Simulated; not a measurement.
Wanted: the native input for a run.

| Item | Value |
| --- | --- |
| Task | relaxation of cell and atoms |
| Functional | PBE |
| Dispersion | D4 |
| Potentials or basis | built-in PAW |
| Cutoff | 420 eV (not typed: the program's choice for these potentials) |
| k mesh | 7 × 7 × 5 |
| Occupations | fermi-dirac, width 0.05 eV |
| Spin | no spin polarisation |

SnAu (Yuanjiangite):

```xyz
4
Lattice="4.3140 0.0000 0.0000 -2.1570 3.7360 0.0000 0.0000 0.0000 5.5120" Properties=species:S:1:pos:R:3 pbc="T T T"
Au    0.0000    0.0000    2.7560
Au    0.0000    0.0000    0.0000
Sn    2.1570    1.2453    4.1340
Sn    0.0000    2.4907    1.3780
```

One way to write it, as run:

input.yaml

```yaml
crystal:
  lattice:
    - [4.314, 0.0, 0.0]
    - [-2.157, 3.7360335919, 0.0]
    - [0.0, 0.0, 5.512]
  atoms:
    - { symbol: Au, position: [0.0, 0.0, 0.5] }
    - { symbol: Au, position: [0.0, 0.0, 0.0] }
    - { symbol: Sn, position: [0.6666666667, 0.3333333333, 0.75] }
    - { symbol: Sn, position: [0.3333333333, 0.6666666667, 0.25] }
hamiltonian:
  xc: pbe
  pseudopotentials: { kind: paw }
  dispersion: d4
kpoints:
  mp_grid: { grid: [7, 7, 5] }
scf:
  occupations: { method: fermi_dirac, width: 0.05 }
output:
  forces: true
  stress: true
  write_density: true
  write_potential: true
  elf: true
  volumetric_format: npy
relax:
  f_tol: 0.01
  max_steps: 40
  cell: { stress_tol: 0.05 }
```

Potentials or basis: built-in PAW.

The run is started by

```console
$ dft run input.yaml --threads 2 --pin off --max-ram 5632MiB --backend cpu --events-out ev --progress --plain --runs-dir out
```

Results of the run:

* Relaxed volume: 22.95 Å³/atom
* Relaxed cell: a = 4.344 Å, b = 4.344 Å, c = 5.618 Å, α = 90.00°, β = 90.00°, γ = 120.00°
* Space group after relaxing (to 0.05 Å): P6_3/mmc (No. 194)
* Energy gained by relaxing: 7.6 meV/atom
* Ionic steps: 4
* Pressure after relaxing: 0.0 GPa
* Band gap on the k mesh: none (metal or under the smearing width)

Caveat: the plane-wave basis is chosen anew once the cell has moved, so the energies of steps on either side of that aren't comparable; pairwise dispersion overbinds metals, which lowers pressure and volume.

Run time: 13 s on 2 threads of Intel(R) Xeon(R) Platinum 8259CL CPU @ 2.50GHz (Skylake/Cascade Lake), with other jobs on the host, peak memory 0.5 GiB.
